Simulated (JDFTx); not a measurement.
Crystal: SiC (Moissanite 3C).

```
Si C
1.0
     0.00000    2.17900    2.17900
     2.17900    0.00000    2.17900
     2.17900    2.17900    0.00000
Si C
1 1
Direct
  0.00000 0.00000 0.00000
  0.75000 0.75000 0.75000
```

Base run:

```yaml
Program: JDFTx 1.7.0 (patched build)
Functional: PBE
Potentials_or_basis: PseudoDojo-SR-PBE-0.5-standard
Cutoff: 1116 eV
Density_cutoff: 4463 eV
k_mesh: 10 × 10 × 10
Occupations: fermi-dirac, width 0.05 eV
Spin: no spin polarisation
```

Its results: band gap on the k mesh 1.36 eV, indirect (least direct gap 4.55 eV); pressure 3.2 GPa.

Task: The run is repeated on the same cell with these changes: functional from PBE to LDA; potentials or basis from PseudoDojo-SR-PBE-0.5-standard to PseudoDojo-SR-LDA-0.4.1-standard with smoothed tails; density cutoff from 4463 eV to 8925 eV. What comes out?

Result: Band gap on the k mesh 1.33 eV, indirect (least direct gap 4.53 eV); pressure -4.9 GPa.

Caveats: the empty levels aren't tightly converged.

A k mesh can miss the band edges.

Not every run made on this cell is shown here.

Wall times with 2 atoms in the input: LDA single point, 29 s on one thread of AMD EPYC 7R43 (Zen 3); PBE single point, 56 s on one thread of Arm Neoverse N1. Launch command: `jdftx -c 1 -i SiC.in -o SiC.out`. The times give a sense of scale, and aren't a controlled comparison. The hosts were shared with other jobs.
